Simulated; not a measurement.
# Mg3Si2H4O9 (Lizardite): field gradients as cell or settings change

More tests of how the quadrupolar parameters of Mg3Si2H4O9 (Lizardite) respond to changes of cell, atoms or settings. The cell is a structure deposited in the COD. Its positions were relaxed in an earlier run. Planned: a check of pseudopotentials with total_charge with accuracy; a check of method with width with ecutrho_ratio with dispersion; z stretched by +4 %, ions relaxed; a check of kind with precision.

Computed with the unnamed code (DFT, r2SCAN, plane-wave PAW, default files, scalar-relativistic, as far as a step names no other, unless a step's input says otherwise).

2 further runs of the same task are left out: 2 that didn't finish.

## Step 1: The structure to begin with

Symmetry: P31m, No. 157, trigonal system. Conventional cell: a = 5.325 Å, b = 5.325 Å, c = 7.259 Å, α = 90.00°, β = 90.00°, γ = 120.00°. Around Mg (site symmetry m) lie 6 O at 2.02 to 2.13 Å. Si (site symmetry 3) has 4 O at 1.59 to 1.65 Å as nearest neighbours. Around H (site symmetry m) lie 1 O at 0.96 Å. H (site symmetry 3m) has 1 O at 0.96 Å as nearest neighbours. O (site symmetry 3) is surrounded by 1 Si at 1.59 Å and 3 Mg at 2.13 Å. O (site symmetry m) is surrounded by 2 Si at 1.65 Å. O (site symmetry m) has 1 H at 0.96 Å as nearest neighbours. Around O (site symmetry 3m) lie 1 H at 0.96 Å.

Structure file:

```xyz
18
Lattice="5.3250 0.0000 0.0000 -2.6625 4.6116 0.0000 0.0000 0.0000 7.2590" Properties=species:S:1:pos:R:3 pbc="T T T"
Mg    1.7655    0.0000    3.3445
Mg   -0.8828    1.5290    3.3445
Mg    1.7797    3.0826    3.3445
Si    0.0000    3.0744    0.5718
Si    2.6625    1.5372    0.5718
H     3.4711    0.0000    5.2699
H    -1.7355    3.0060    5.2699
H     0.9270    1.6056    5.2699
H     0.0000    0.0000    1.2712
O     0.0000    3.0744    2.1659
O     2.6625    1.5372    2.1659
O     2.7011    0.0000    7.2323
O    -1.3506    2.3393    7.2323
O     1.3119    2.2723    7.2323
O     3.5419    0.0000    4.3125
O    -1.7709    3.0673    4.3125
O     0.8916    1.5442    4.3125
O     0.0000    0.0000    2.2288
```

The earlier run gave: gap on the mesh 5.08 eV, largest force 0.006 eV/Å, pressure -0.3 GPa.

The printed gradients, by site:

```tsv
site	atoms	first shell	V_zz (10²¹ V/m²)	η	C_Q (MHz)
Mg	1, 2, 3	3 H at 2.57–2.64 Å, 6 O at 2.02–2.13 Å	0.70	0.64	3.39 (²⁵Mg)
Si	4, 5	4 O at 1.59–1.65 Å	-2.03	0.00	–
H6	6, 7, 8	1 O at 0.96 Å; also 1 O at 2.11 Å	4.46	0.01	0.308 (²H)
H9	9	1 O at 0.96 Å	4.72	0.00	0.326 (²H)
O10	10, 11	1 Si at 1.59 Å, 3 Mg at 2.13 Å	4.80	0.00	-2.97 (¹⁷O)
O12	12, 13, 14	1 H at 2.11 Å, 2 Si at 1.65 Å, angle 137°	9.20	0.21	-5.69 (¹⁷O)
O15	15, 16, 17	1 H at 0.96 Å, 3 Mg at 2.02 Å	13.03	0.00	-8.06 (¹⁷O)
O18	18	1 H at 0.96 Å, 3 Mg at 2.09 Å	14.25	0.00	-8.81 (¹⁷O)
```

V_zz is the principal component of the electric field gradient with the largest magnitude, η = (V_xx − V_yy)/V_zz and C_Q = eQV_zz/h. Nuclear quadrupole moments: year-2017 set (Pyykkö). A dash under C_Q marks elements without a common quadrupolar isotope.

## Step 2: A check on settings: hamiltonian.pseudopotentials = kind: paw, source: jth, total_charge = -1, accuracy = medium

Input file input.yaml:

```yaml
crystal:
  lattice:
    - [5.325, 0.0, 0.0]
    - [-2.6625, 4.6115852752, 0.0]
    - [0.0, 0.0, 7.259]
  atoms:
    - { symbol: Mg, position: [0.3315542897, 0.0, 0.4607338186] }
    - { symbol: Mg, position: [0.0, 0.3315542897, 0.4607338186] }
    - { symbol: Mg, position: [0.6684457103, 0.6684457103, 0.4607338186] }
    - { symbol: Si, position: [0.3333333333, 0.6666666667, 0.0787665083] }
    - { symbol: Si, position: [0.6666666667, 0.3333333333, 0.0787665083] }
    - { symbol: H, position: [0.6518427639, 0.0, 0.725975982] }
    - { symbol: H, position: [0.0, 0.6518427639, 0.725975982] }
    - { symbol: H, position: [0.3481572361, 0.3481572361, 0.725975982] }
    - { symbol: H, position: [0.0, 0.0, 0.1751254209] }
    - { symbol: O, position: [0.3333333333, 0.6666666667, 0.298380433] }
    - { symbol: O, position: [0.6666666667, 0.3333333333, 0.298380433] }
    - { symbol: O, position: [0.5072576329, 0.0, 0.996316735] }
    - { symbol: O, position: [0.0, 0.5072576329, 0.996316735] }
    - { symbol: O, position: [0.4927423671, 0.4927423671, 0.996316735] }
    - { symbol: O, position: [0.6651369075, 0.0, 0.5940876887] }
    - { symbol: O, position: [0.0, 0.6651369075, 0.5940876887] }
    - { symbol: O, position: [0.3348630925, 0.3348630925, 0.5940876887] }
    - { symbol: O, position: [0.0, 0.0, 0.3070380234] }
kpoints:
  mp_grid: { grid: [5, 5, 3] }
scf:
  occupations: { method: fermi_dirac, width: 0.02 }
hamiltonian:
  xc: r2scan
  pseudopotentials: { kind: paw, source: jth }
output:
  forces: true
  stress: true
  populations: true
  efg:
    quadrupole_moments_barn: { Mg: 0.1994, H: 0.00285783, O: -0.02558 }
    contact_densities: true
total_charge: -1
accuracy: medium
```

Run with:

```console
dft run input.yaml --threads 4 --pin off --max-ram 8192MiB --backend cpu --events-out ev --progress --plain --runs-dir out
```

The program printed:

```text
Warning: <dir> the checks of this Mg dataset prove no rule for summing its radial tables, as where they were carried onto another mesh than they were made on, and Gregory's rule is taken, under which a leading mesh point left out moves its sums only by what lay on the interval it spanned. That does not make them correct, and they differ from Quantum ESPRESSO's on this file; a re-export a fraction of a mesh step off can move them. hamiltonian.pseudopotentials.radial_quadrature: simpson_from_first_knot sums it by `pw.x`'s rule; on a PAW file no value gives `pw.x`'s numbers. What more to know: hamiltonian.pseudopotentials.radial_quadrature, in the input reference
Warning: <dir> the checks of this Si dataset prove no rule for summing its radial tables, as where they were carried onto another mesh than they were made on, and Gregory's rule is taken, under which a leading mesh point left out moves its sums only by what lay on the interval it spanned. That does not make them correct, and they differ from Quantum ESPRESSO's on this file; a re-export a fraction of a mesh step off can move them. hamiltonian.pseudopotentials.radial_quadrature: simpson_from_first_knot sums it by `pw.x`'s rule; on a PAW file no value gives `pw.x`'s numbers. What more to know: hamiltonian.pseudopotentials.radial_quadrature, in the input reference
Warning: <dir> the checks of this H dataset prove no rule for summing its radial tables, as where they were carried onto another mesh than they were made on, and Gregory's rule is taken, under which a leading mesh point left out moves its sums only by what lay on the interval it spanned. That does not make them correct, and they differ from Quantum ESPRESSO's on this file; a re-export a fraction of a mesh step off can move them. hamiltonian.pseudopotentials.radial_quadrature: simpson_from_first_knot sums it by `pw.x`'s rule; on a PAW file no value gives `pw.x`'s numbers. What more to know: hamiltonian.pseudopotentials.radial_quadrature, in the input reference
Warning: <dir> the checks of this O dataset prove no rule for summing its radial tables, as where they were carried onto another mesh than they were made on, and Gregory's rule is taken, under which a leading mesh point left out moves its sums only by what lay on the interval it spanned. That does not make them correct, and they differ from Quantum ESPRESSO's on this file; a re-export a fraction of a mesh step off can move them. hamiltonian.pseudopotentials.radial_quadrature: simpson_from_first_knot sums it by `pw.x`'s rule; on a PAW file no value gives `pw.x`'s numbers. What more to know: hamiltonian.pseudopotentials.radial_quadrature, in the input reference
Warning: RAYON_NUM_THREADS=4 ignored (pool sized by the plan → 4); use --threads N
Engine: dft, x86_64-unknown-linux-gnu
Pseudopotentials: kind: paw
Pseudopotential: Mg, paw, valence charge 10, recommended cutoff 900 eV (normal), Mg.paw
Pseudopotential: Si, paw, valence charge 4, recommended cutoff 390 eV (normal), Si.paw
Pseudopotential: H, paw, valence charge 1, recommended cutoff 630 eV (normal), H.paw
Pseudopotential: O, paw, valence charge 6, recommended cutoff 1380 eV (normal), O.paw
Functional definition: r2SCAN
  parameter k0 = 0.174
  parameter k1 = 0.065
  parameter a1 = 4.9479
  exchange = r2scan_x(k0 = k0, k1 = k1, a1 = a1)
  correlation = r2scan_c
Crystal: 18 atoms, lattice volume = 178.257 Å³
Basis set: ecut = 1380 eV, 20677 PW (Γ), exchange–correlation on 320×320×432 points (64 copies of the dense FFT grid, shifted against one another)
Bands: 67, of which v1, the nominal top of the filled ones, is band 49 counted from 1 (48 counted from 0)
Symmetry: 6 space group operations
Space group: P31m (ITA 157), of the structure as read, at distance tolerance 5.6e-5 Å
k-points: 12 of 75 (time reversal used)
Non-local potential: Mg, projectors of the file, l = 0: 2, l = 1: 2
Non-local potential: Si, projectors of the file, l = 0: 2, l = 1: 2
Non-local potential: H, projectors of the file, l = 0: 2, l = 1: 1
Non-local potential: O, projectors of the file, l = 0: 2, l = 1: 2
PAW form: soft (Blöchl's): semilocal exchange-correlation on the pseudo side does not see the compensation charge
PAW frozen core: Mg, regenerated for the run's functional (the file was generated under x = pbe(κ = 0.804, μ = 0.2195149727645171), c = pbe(β = 0.06672455060314922))
PAW frozen core: Si, regenerated for the run's functional (the file was generated under x = pbe(κ = 0.804, μ = 0.2195149727645171), c = pbe(β = 0.06672455060314922))
PAW frozen core: O, regenerated for the run's functional (the file was generated under x = pbe(κ = 0.804, μ = 0.2195149727645171), c = pbe(β = 0.06672455060314922))
PAW one-centre angular grid: Mg, 302 points (default); XC on 160 Gauss nodes
PAW one-centre angular grid: Si, 302 points (default); XC on 160 Gauss nodes
PAW one-centre angular grid: H, 302 points (default); XC on 160 Gauss nodes
PAW one-centre angular grid: O, 302 points (default); XC on 160 Gauss nodes
Initial density: superposition of atomic densities (chi_scale 0.1, normalization cell, long waves 8 % of neutral atoms scaled as one to the charged cell's electrons (reshape's long-wave potential 1.08 eV rms, cloud 2.07 Å wide))
Initial wavefunctions: pseudopotential atomic-orbital guess
Functional: x = r2scan, c = r2scan; τ floored in thin density (d = 2e-4 eV/Å³)
SCF iter   1: F=—  HF=-12253.685940 eV  |F-HF|=—  |Δ(HF+E_count)|=         —  Δρ=8.41e-2  dr2=2.16e1  dr2_τ=3.53e0  ethr=3.10e-3  ⟨swp⟩=9.8  Hψ=5079  notcnv=0  defer=19
preconditioner: auto → LDOS  [insulator: Δε(μ)=0.046 eV  Ē_g=14.760 eV  σ=0.020 eV  W_gap=0.51  n_scr=40 (ndim 8)  ℏωp=20.6 eV  f_vac=0.037  D(μ)=3.84/eV (n_scr^D=22)  ε∞_Penn≈3.0  β→1.0]
SCF iter   2: F=—  HF=-12249.391716 eV  |F-HF|=—  |Δ(HF+E_count)|=    4.29e0  Δρ=3.75e-2  dr2=3.55e0  dr2_τ=5.72e-1  ethr=3.10e-3  ⟨swp⟩=4.1  Hψ=1834  notcnv=0  defer=145
SCF iter   3: F=—  HF=-12249.159087 eV  |F-HF|=—  |Δ(HF+E_count)|=   2.33e-1  Δρ=1.50e-2  dr2=7.63e-1  dr2_τ=1.35e-1  ethr=3.10e-3  ⟨swp⟩=3.3  Hψ=1432  notcnv=0  defer=141
SCF iter   4: F=—  HF=-12249.060232 eV  |F-HF|=—  |Δ(HF+E_count)|=   9.89e-2  Δρ=8.15e-3  dr2=1.96e-1  dr2_τ=1.08e-2  ethr=7.86e-4  ⟨swp⟩=4.7  Hψ=1521  notcnv=0  defer=132
SCF iter   5: F=—  HF=-12249.030350 eV  |F-HF|=—  |Δ(HF+E_count)|=   2.99e-2  Δρ=2.55e-3  dr2=1.36e-2  dr2_τ=2.35e-3  ethr=2.02e-4  ⟨swp⟩=4.2  Hψ=1217  notcnv=0  defer=132
SCF iter   6: F=—  HF=-12249.033498 eV  |F-HF|=—  |Δ(HF+E_count)|=   3.15e-3  Δρ=1.12e-3  dr2=2.74e-3  dr2_τ=5.62e-4  ethr=1.40e-5  ⟨swp⟩=6.2  Hψ=2972  notcnv=0  defer=132
SCF iter   7: F=—  HF=-12249.033988 eV  |F-HF|=—  |Δ(HF+E_count)|=   4.89e-4  Δρ=4.96e-4  dr2=5.76e-4  dr2_τ=1.27e-4  ethr=2.83e-6  ⟨swp⟩=5.2  Hψ=2423  notcnv=0  defer=128
SCF iter   8: F=—  HF=-12249.033618 eV  |F-HF|=—  |Δ(HF+E_count)|=   3.69e-4  Δρ=1.70e-4  dr2=9.54e-5  dr2_τ=1.16e-5  ethr=5.93e-7  ⟨swp⟩=5.1  Hψ=2114  notcnv=0  defer=128
SCF iter   9: F=—  HF=-12249.033572 eV  |F-HF|=—  |Δ(HF+E_count)|=   4.61e-5  Δρ=1.15e-4  dr2=3.51e-5  dr2_τ=4.18e-6  ethr=9.84e-8  ⟨swp⟩=4.9  Hψ=2046  notcnv=0  defer=128
SCF iter  10: F=—  HF=-12249.033587 eV  |F-HF|=—  |Δ(HF+E_count)|=   1.51e-5  Δρ=6.21e-5  dr2=1.07e-5  dr2_τ=8.37e-7  ethr=3.62e-8  ⟨swp⟩=5.1  Hψ=1844  notcnv=0  defer=128
SCF iter  11: F=—  HF=-12249.033598 eV  |F-HF|=—  |Δ(HF+E_count)|=   1.03e-5  Δρ=2.40e-5  dr2=2.08e-6  dr2_τ=8.21e-8  ethr=1.10e-8  ⟨swp⟩=4.3  Hψ=1662  notcnv=0  defer=128
SCF iter  12: F=—  HF=-12249.033600 eV  |F-HF|=—  |Δ(HF+E_count)|=   2.86e-6  Δρ=1.31e-5  dr2=4.85e-7  dr2_τ=1.50e-7  ethr=2.15e-9  ⟨swp⟩=5.5  Hψ=2384  notcnv=0  defer=128
SCF iter  13: F=—  HF=-12249.033600 eV  |F-HF|=—  |Δ(HF+E_count)|=   1.48e-7  Δρ=6.50e-6  dr2=1.35e-7  dr2_τ=3.36e-8  ethr=5.00e-10  ⟨swp⟩=5.2  Hψ=2848  notcnv=0  defer=128
SCF iter  14: F=-12249.033600 eV  HF=-12249.033600 eV  |F-HF|=1.09e-10  |Δ(HF+E_count)|=   2.72e-8  Δρ=2.82e-6  dr2=1.93e-8  dr2_τ=3.10e-9  ethr=1.03e-10  ⟨swp⟩=28.1  Hψ=8482  notcnv=0
SCF 1 converged in 14 iterations: F = -12249.033600 eV  dr2 = 1.93e-8
SCF converged after 14 iterations
Free energy (F): -12249.033600 eV
Harris-Foulkes:  -12249.033600 eV  (|F-HF|=1.09e-10)
Internal energy: -12249.029531 eV  (E = F + TS)
E sigma→0 (E₀):  -12249.031566 eV
Entropy (-TS):   -0.004069 eV (-0.226 meV/atom)
Fermi energy:    10.163496 eV
--- Per-component energies (eV) ---
  E_band       = -1331.427919
  E_kinetic    = 2358.913254
  E_local      = -9423.857469  (includes V_loc(G=0)·N_el)
  E_nonlocal   = -455.860370
  E_hartree    = 3405.385481
  E_xc         = -1004.611425
  E_vxc        = -1393.518680  (∫ρ·V_xc dr)
  E_paw        = -2758.206468  (= ΣΔE_a)
  E_vpaw       = 676.422270  (= ΣTr[D̂ρ^β])
  E_aug_tail   = 0.000159  (compensation charges beyond the density's cutoff)
  E_vtau       = 95.697313  (kinetic-family band-sum trace: ∫τ·v_τ [+ j·A + Jᵃ·Aᵃ] dr)
  E_ewald      = -4370.268127
  E_core_change = -0.524566  (= ΣΔE_core)
  E_smearing   = -0.004069  (= −TS)
  E_closure    = 0.000000  (closes the sum)
  E_deformation_potential = -12.896503  (in the stress; not in F)
  Σ components = -12249.033600   (vs F -12249.033600, Δ=0.00e0)
--- Forces (eV/Å), atoms counted from 1 ---
  atom   1  Mg    -0.08878196    -0.00000000    -0.19688780
  atom   2  Mg     0.04439098    -0.07688744    -0.19688780
  atom   3  Mg     0.04439098     0.07688744    -0.19688780
  atom   4  Si    -0.00000000     0.00000000    -0.63649286
  atom   5  Si     0.00000000    -0.00000000    -0.63649286
  atom   6  H      0.09647914     0.00000000     0.48050458
  atom   7  H     -0.04823957     0.08355339     0.48050458
  atom   8  H     -0.04823957    -0.08355339     0.48050458
  atom   9  H     -0.00000000    -0.00000000    -1.09502896
  atom  10  O      0.00000000     0.00000000     0.51969794
  atom  11  O      0.00000000     0.00000000     0.51969794
  atom  12  O     -0.02654624     0.00000000     0.15122056
  atom  13  O      0.01327312    -0.02298972     0.15122056
  atom  14  O      0.01327312     0.02298972     0.15122056
  atom  15  O     -0.09574490    -0.00000000    -0.51630605
  atom  16  O      0.04787245    -0.08291751    -0.51630605
  atom  17  O      0.04787245     0.08291751    -0.51630605
  atom  18  O      0.00000000     0.00000000     1.57334846
  max |Σ_I F_I| component: 3.24e-4 eV/Å
--- Stress (GPa, compression-positive) ---
       -0.081738      -0.000000       0.000000
        0.000000      -0.081738      -0.000000
        0.000000      -0.000000       2.983598
  P = ⅓ Tr σ = 0.9400 GPa (9.400 kbar)
--- PAW observables at the nuclei: V_zz in 10²¹ V/m², potentials from the cell's mean, atoms counted from 1 ---
  atom   1  Mg V_zz =    +0.765014   η = 0.8380   by run symmetry: allowed   C_q = +3.6885 MHz
            electrostatic potential = -1101.587890 V   contact ρ = 7811.499404 e/Å³
  atom   2  Mg V_zz =    +0.765014   η = 0.8380   by run symmetry: allowed   C_q = +3.6885 MHz
            electrostatic potential = -1101.587890 V   contact ρ = 7811.499404 e/Å³
  atom   3  Mg V_zz =    +0.765014   η = 0.8380   by run symmetry: allowed   C_q = +3.6885 MHz
            electrostatic potential = -1101.587890 V   contact ρ = 7811.499404 e/Å³
  atom   4  Si V_zz =    -1.908812   η = 0.0000   by run symmetry: allowed
            electrostatic potential = -1353.681164 V   contact ρ = 12846.903457 e/Å³
  atom   5  Si V_zz =    -1.908812   η = 0.0000   by run symmetry: allowed
            electrostatic potential = -1353.681164 V   contact ρ = 12846.903457 e/Å³
  atom   6  H  V_zz =    +4.325744   η = 0.0107   by run symmetry: allowed   C_q = +0.2989 MHz
            electrostatic potential = -37.898114 V   contact ρ = 3.039057 e/Å³
  atom   7  H  V_zz =    +4.325744   η = 0.0107   by run symmetry: allowed   C_q = +0.2989 MHz
            electrostatic potential = -37.898114 V   contact ρ = 3.039057 e/Å³
  atom   8  H  V_zz =    +4.325744   η = 0.0107   by run symmetry: allowed   C_q = +0.2989 MHz
            electrostatic potential = -37.898114 V   contact ρ = 3.039057 e/Å³
  atom   9  H  V_zz =    +4.367856   η = 0.0000   by run symmetry: allowed   C_q = +0.3018 MHz
            electrostatic potential = -38.139461 V   contact ρ = 3.068848 e/Å³
  atom  10  O  V_zz =    +4.327630   η = 0.0000   by run symmetry: allowed   C_q = -2.6767 MHz
            electrostatic potential = -620.009663 V   contact ρ = 2153.974683 e/Å³
  atom  11  O  V_zz =    +4.327630   η = 0.0000   by run symmetry: allowed   C_q = -2.6767 MHz
            electrostatic potential = -620.009663 V   contact ρ = 2153.974683 e/Å³
  atom  12  O  V_zz =    +8.742402   η = 0.3866   by run symmetry: allowed   C_q = -5.4074 MHz
            electrostatic potential = -619.332299 V   contact ρ = 2154.778178 e/Å³
  atom  13  O  V_zz =    +8.742402   η = 0.3866   by run symmetry: allowed   C_q = -5.4074 MHz
            electrostatic potential = -619.332299 V   contact ρ = 2154.778178 e/Å³
  atom  14  O  V_zz =    +8.742402   η = 0.3866   by run symmetry: allowed   C_q = -5.4074 MHz
            electrostatic potential = -619.332299 V   contact ρ = 2154.778178 e/Å³
  atom  15  O  V_zz =   +11.938882   η = 0.0153   by run symmetry: allowed   C_q = -7.3845 MHz
            electrostatic potential = -620.224605 V   contact ρ = 2153.066070 e/Å³
  atom  16  O  V_zz =   +11.938882   η = 0.0153   by run symmetry: allowed   C_q = -7.3845 MHz
            electrostatic potential = -620.224605 V   contact ρ = 2153.066070 e/Å³
  atom  17  O  V_zz =   +11.938882   η = 0.0153   by run symmetry: allowed   C_q = -7.3845 MHz
            electrostatic potential = -620.224605 V   contact ρ = 2153.066070 e/Å³
  atom  18  O  V_zz =   +11.782039   η = 0.0000   by run symmetry: allowed   C_q = -7.2874 MHz
            electrostatic potential = -620.336471 V   contact ρ = 2154.024983 e/Å³
--- Band table (eV; the first three rows and the last of 12) ---
  k-point 0: bands = ["-71.1797", "-71.1756", "-71.1756", "-36.3121", "-36.3121", "-36.3112", "-36.3101", "-36.2905", "-36.2905", "-36.2903", "-36.2680", "-36.2680", "-17.2496", "-15.5658", "-15.5658", "-15.4419", "-14.9038", "-14.8756", "-14.7669", "-14.7669", "-14.6289", "-6.0464", "-2.8828", "-2.3474", "-2.3474", "-1.9010", "-1.8502", "-1.8502", "-1.3356", "-0.8165", "-0.1461", "-0.1461", "0.6845", "0.6845", "1.1061", "1.1061", "1.1918", "1.5750", "1.5750", "1.6245", "1.6833", "2.1026", "2.1026", "2.6732", "2.6732", "2.7964", "3.2064", "3.2064", "8.4845", "11.5174", "11.9601", "12.5831", "12.6553", "13.4368", "13.4368", "13.8996", "13.8996", "14.9717", "15.0735", "15.0735", "15.9210", "16.0433", "16.0433", "16.6077", "17.1741", "17.5142", "17.5142"]
[... 3 lines left out ...]
--- Löwdin populations: 18 sites ---
  site symbol       q [e]
     0     Mg      9.1965
     1     Mg      9.1965
     2     Mg      9.1965
     3     Si      2.2393
     4     Si      2.2393
     5      H      0.6344
     6      H      0.6344
     7      H      0.6344
     8      H      0.6944
     9      O      6.8752
    10      O      6.8752
    11      O      6.8513
    12      O      6.8513
    13      O      6.8513
    14      O      6.8251
    15      O      6.8251
    16      O      6.8251
    17      O      6.8262
  spilling = 0.007513 (of n_electrons = 97.000000)
```

Run time: 36 s. Hardware: 4 threads of an x86-64 CPU, shared host; peak memory 4 GiB.

At the end: no gap over 0.1 eV on the mesh, largest force 1.573 eV/Å, pressure 0.9 GPa. The extra charge sits in the bands of this small cell, so the Fermi level lies in a band.

What changed since step 1 (V_zz in 10²¹ V/m²):

```csv
site,atoms,"V_zz, r2SCAN relaxed","V_zz, new settings","η, r2SCAN relaxed","η, new settings"
Mg,"1, 2, 3",0.70,0.77,0.64,0.84
Si,"4, 5",-2.03,-1.91,0.00,0.00
H6,"6, 7, 8",4.46,4.33,0.01,0.01
H9,9,4.72,4.37,0.00,0.00
O10,"10, 11",4.80,4.33,0.00,0.00
O12,"12, 13, 14",9.20,8.74,0.21,0.39
O15,"15, 16, 17",13.03,11.94,0.00,0.02
O18,18,14.25,11.78,0.00,0.00
```

The sizes of the gradients above 0.15 moved by 8 % in the median, 17 % at the site that moves most (small gradients counted from 0.15; O18, 14.25 to 11.78).

(Continued in part 2 of 4.)
